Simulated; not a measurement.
# Structures of AgAu: which is lowest?

Plane-wave DFT with scalar-relativistic PAW potentials, cutoff 420 eV, Γ-centred meshes chosen by cell and gap, Gaussian smearing with energies taken to zero width. Every cell was relaxed (cell and atoms) in a run of its own, within the symmetry of its start. Functional: PBEsol.

Relaxed structures (starts from databases or built by putting these elements on another compound's sites):
A. P-6m2, 2 atoms in the computed cell, a = 2.870 Å, c = 4.718 Å; sites (symmetry × multiplicity) Ag -6m2 × 1, Au -6m2 × 1; start: database
B. R-3m, 2 atoms in the computed cell, a = 2.880 Å, c = 14.034 Å; sites (symmetry × multiplicity) Ag -3m × 3, Au -3m × 3; start: database

Q: Rank them by energy. Could pressure change the order?

A:
```tsv
structure	group	E − E(lowest) (meV/atom)	V (Å³/atom)	gap on mesh (eV)
B	R-3m	0.0	16.81	0.00
A	P-6m2	10.5	16.83	0.00
```

B is lowest, 11 meV/atom under A. The two lowest differ in volume by under 3 %, too little for a first-order estimate of what pressure does to that pair (other pairs aren't weighed here); with rigid cells even 3 % in favour of the higher one would need about 3 GPa. Other structures may lie lower than all of these, and vibrations aren't counted.

Spin-orbit coupling is left out, which matters for the bands of heavy elements.

Time and hardware: of two timed runs behind this (PBEsol cell relaxation; inputs of 2 atoms), the shorter took 98 s of wall time and the longer 1.9 min, on one thread (processor not recorded). The program was a development build.
